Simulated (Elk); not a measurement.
MgCd: near-edge spectrum at the Mg K edge

```xyz
2
Lattice="0.0000 2.9679 2.9679 2.9679 0.0000 2.9679 2.9679 2.9679 0.0000" Properties=species:S:1:pos:R:3 pbc="T T T"
Mg    2.9679    2.9679    2.9679
Cd    0.0000    0.0000    0.0000
```

Atoms are numbered in the order listed.

Structure from Materials Project entry mp-1039157 (possibly hypothetical), not relaxed further.

The calculation used DFT, PBE, all-electron APW+lo, Dirac cores, scalar-relativistic bands (Elk 11.2.3 with local patches).

Sampling and basis: a Γ-centred 8×8×8 k mesh, Fermi–Dirac smearing of 0.272 eV, R·Kmax = 8 on the mean sphere radius, lmax = 10, no spin polarisation; Elk's stock basis has no local orbital for empty d or f shells, so empty levels can lie too high; no run of a second program bears this one out, and levels, gaps and moments can depend on Elk's basis and start.

The Mg 1s shell is put among the bands by a local orbital, and Im ε is summed over dipole transitions between independent particles: no core hole and no many-body shifts, Lorentzian width 0.27 eV, then smoothed by a Gaussian of σ = 0.45 eV. The mean is that of the xx, yy and zz components. Energies count from the threshold (the core level to the lowest empty state), 1256 eV on the Kohn–Sham scale; measured edges lie higher. Heights depend on the basis, and the smearing of the occupations adds weight just under the threshold. Peak positions grow less certain, by 1 to 2 eV, past some 12 eV over an onset, and fine ripples come from the finite k mesh.

Problem. Where do the distinct peaks (prominence of 5 units or more within the range shown) of the orientation-averaged spectrum lie (height, with the largest as 100)?

Solution. 1.9 eV (52), 7.6 eV (87), 9.9 eV (85), 15.8 eV (100).

Problem. Tabulate the spectrum, scaled to 100 at the maximum of the mean.

Solution. 
```csv
E − threshold (eV),mean
-1.5,4
-0.7,9
0.1,25
0.9,43
1.7,52
2.5,50
3.3,44
4.1,45
4.9,54
5.7,65
6.5,77
7.2,86
8.0,83
8.8,76
9.6,82
10.4,81
11.2,68
12.0,68
12.8,59
13.6,59
14.4,69
15.2,93
16.0,100
16.8,93
17.6,84
```

Run time: the Elk run behind this (2 atoms in its input) took 44 s of wall time on one thread (processor not recorded).
